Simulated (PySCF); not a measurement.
Wanted: a Python script for a PySCF 2.14.0 run.

* Task: density of states
* Functional: PBEsol
* Potentials or basis: DZVP-MOLOPT-SR/GTH-PBE (potentials made for PBE)
* k mesh: 7 × 7 × 7
* Occupations: fermi-dirac, width 0.05 eV
* Spin: no spin polarisation
* Symmetry: yes
* Density cutoff: 66 Ha
* Exponents discarded below (exp_to_discard): 0.02 1/bohr^2
* Potentials: S GTH-PBE-q6, Si GTH-PBE-q4
* Gaussian width of the DOS: 0.15 eV
* conv_tol: 1e-07 Ha
* max_cycle: 60
* Coulomb method: multigrid

The structure of SiS2 lies in SiS2.cif:

```cif
data_SiS2
_cell_length_a 5.85336742
_cell_length_b 5.85336742
_cell_length_c 5.85336742
_cell_angle_alpha 123.29764707
_cell_angle_beta 123.29764707
_cell_angle_gamma 84.37731170
_space_group_name_H-M_alt 'P1'
_space_group_name_Hall 'P 1'
_space_group_IT_number 1
loop_
_space_group_symop_operation_xyz
'x,y,z'
loop_
_atom_site_label
_atom_site_type_symbol
_atom_site_symmetry_multiplicity
_atom_site_Wyckoff_symbol
_atom_site_fract_x
_atom_site_fract_y
_atom_site_fract_z
_atom_site_occupancy
S1 S 1 a 0.6579888700 0.6250000000 0.5329888700 1
S2 S 1 a 0.3750000000 0.9079888700 0.0329888700 1
S3 S 1 a 0.8750000000 0.3420111300 0.9670111300 1
S4 S 1 a 0.0920111300 0.1250000000 0.4670111300 1
Si1 Si 1 a 0.0000000000 0.0000000000 0.0000000000 1
Si2 Si 1 a 0.7500000000 0.2500000000 0.5000000000 1
```

The cell comes from a database or a generator and needn't be the stable form of this composition.

These files were run (other wordings do the same):

run.py

```python
import json
import numpy as np
from pyscf.pbc import gto, scf, dft, df

cell = gto.Cell()
cell.basis = {'S': 'DZVP-MOLOPT-SR-GTH-q6', 'Si': 'DZVP-MOLOPT-SR-GTH-q4'}
cell.pseudo = {'S': 'GTH-PBE-q6', 'Si': 'GTH-PBE-q4'}
cell.fromfile('SiS2.cif')
cell.ke_cutoff = 66  # hartree
cell.exp_to_discard = 0.02
cell.precision = 1e-08
cell.space_group_symmetry = True
cell.symmorphic = False
cell.max_memory = 5880  # MB
cell.verbose = 4
cell.build()

res = {}
kpts = cell.make_kpts([7, 7, 7], space_group_symmetry=True, time_reversal_symmetry=True)
cell.space_group_symmetry = False  # the mesh holds the operations; no search on the supercells of the integral code
mf = dft.KRKS(cell, kpts, xc='pbesol')
mf = mf.multigrid_numint()
mf = mf.smearing(sigma=0.00183747, method='fermi')  # hartree
mf.conv_tol = 1e-07
mf.max_cycle = 60

mf.kernel()
res.update(converged=bool(mf.converged), e_tot=mf.e_tot, nelec=cell.nelectron, nao=cell.nao, mesh=list(map(int, cell.mesh)), a=cell.lattice_vectors().tolist(), coords=cell.atom_coords().tolist(),
           mo_energy=[np.real(x).tolist() for x in mf.mo_energy], mo_occ=[np.real(x).tolist() for x in mf.mo_occ])
res.update(e_free=mf.e_free, e_zero=mf.e_zero)
res.update(kpts=kpts.kpts_scaled_ibz.tolist(), weights=kpts.weights_ibz.tolist())
res['parts'] = {k: float(np.real(v)) for k, v in mf.scf_summary.items() if np.isscalar(v)}
json.dump(res, open('results.json', 'w'))
if not mf.converged:
    raise SystemExit('SCF not converged')

print('levels (eV)')
for i, kp in enumerate(res['kpts'][:40]):
    print('k %7.4f %7.4f %7.4f  ' % tuple(kp), ' '.join('%.3f' % (x * 27.211386) for x in res['mo_energy'][i][:21]))

mf = mf.to_khf()  # unfold to the whole mesh
kpts = mf.kpts
# Mulliken populations
dm, s = np.asarray(mf.make_rdm1()), np.asarray(mf.get_ovlp())
sites = cell.aoslice_by_atom()[:, 2:]
tot = np.einsum('kij,kji->i', dm, s).real / len(kpts)
res['mulliken'] = [cell.atom_charge(i) - tot[a0:a1].sum() for i, (a0, a1) in enumerate(sites)]
print('Mulliken charges', np.round(res['mulliken'], 5))

# density of states, Gaussians of 0.15 eV
e = np.asarray(mf.mo_energy).real.reshape(1, -1) * 27.211386
ef = mf.get_fermi()
ef = np.max(ef) * 27.211386
x = np.arange(-15, 10.01, 0.1) + round(ef, 1)
dos = np.exp(-((x[:, None, None] - e) / 0.15) ** 2 / 2).sum(-1).T / (0.15 * np.sqrt(2 * np.pi) * len(kpts)) * 2
res.update(dos_e=x.tolist(), dos=dos.tolist())
for a, b in zip(x[::5], dos.T[::5]):
    print('%8.2f' % a, ' '.join('%9.4f' % y for y in b))

# density on a uniform mesh
grids = dft.gen_grid.UniformGrids(cell)
grids.mesh = [31, 31, 31]
grids.build()
ni = dft.numint.KNumInt()
rho = [ni.get_rho(cell, x, grids, kpts) for x in [dm]]
np.save('rho.npy', np.reshape(rho, (-1, *grids.mesh)))
res['done'] = True
json.dump(res, open('results.json', 'w'))
```

Potentials or basis: DZVP-MOLOPT-SR/GTH-PBE (potentials made for PBE).

Command:

```bash
$ OMP_NUM_THREADS=4 python -u run.py > log
```

It gave:

```yaml
Band_gap_on_the_k_mesh: 3.11 eV, indirect (least direct gap 3.25 eV)
Mulliken_charges: S +0.20; Si -0.40 e
```

Caveat: Mulliken charges move with the basis; an odd mesh through Γ misses points on the zone boundary, where band edges often lie; the basis of atomic orbitals isn't converged, which shifts pressures, moduli and gaps.

Run time: 16 min on 4 threads of AMD EPYC (Zen 3) (shared host), peak memory 5.5 GiB.
